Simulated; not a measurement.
**Zn3P2O8: ⁶⁷Zn NMR of the central transition**

Cell: a COD entry whose atoms were relaxed with PBE, the cell held.

Space group C2/c (No. 15); a = 8.1400, b = 5.6300, c = 15.0400 Å, β = 105.13°.

```csv
site,Wyckoff,site symmetry,x,y,z
Zn1,4e,2,0.5000,0.2351,0.7500
Zn3,8f,1,0.7611,0.0533,0.5677
P,8f,1,0.1555,0.0682,0.6292
O11,8f,1,0.2194,0.8971,0.5627
O15,8f,1,0.2860,0.0753,0.7231
O19,8f,1,0.6091,0.8077,0.5801
O23,8f,1,0.4875,0.4584,0.6446
```

One atom of each set is listed; the run and its k-mesh use a cell of 26 atoms with edges of 4.95, 4.95, 15.04 Å.

Level of theory: DFT, PBE, plane waves and PAW, scalar-relativistic, 420 eV cutoff, Γ-centred 5×5×2 k-points, Fermi–Dirac smearing 0.02 eV.

⁶⁷Zn has I = 5/2 and Q = 122.0 mb (Pyykkö 2018); at 16.4 T its Larmor frequency is ν₀ = 43.8 MHz. Only the quadrupole interaction is simulated: positions count from each site's isotropic chemical shift, and shift anisotropy, dipolar and J coupling are left out.

Problem. Simulate the second-order pattern (static powder, Gaussian broadening 10 kHz) of site Zn1 (4 O at 1.91–2.00 Å; also 2 O at 3.12 Å).

Solution. The calculation gives C_Q = -15.3 MHz and η = 0.56, so ν_Q = 2.30 MHz and the centre of gravity lies at -811 ppm (-35.5 kHz).

```csv
offset (kHz),height
-182.8,0
-173.6,4
-164.5,26
-155.4,38
-146.2,40
-137.1,42
-127.9,43
-118.8,45
-109.7,48
-100.5,51
-91.4,54
-82.3,58
-73.1,63
-64.0,71
-54.9,86
-45.7,99
-36.6,83
-27.4,75
-18.3,71
-9.2,70
0.0,70
9.1,65
18.2,64
27.4,81
36.5,100
45.7,60
54.8,44
63.9,39
73.1,36
82.2,24
91.3,3
100.5,0
```

The database entry as given showed forces above 3 eV/Å or a pressure above 30 GPa, though relaxing it moves no atom far.

The relaxation (6 steps) took 4.2 min of wall time (4.2 min of CPU time) and 0.98 GiB at its peak, on 1 thread of Arm Neoverse V1 (aarch64; 8 cores open to the job, memory cap 3.0 GiB, no GPU), a shared host with a load of 0.3 a core.
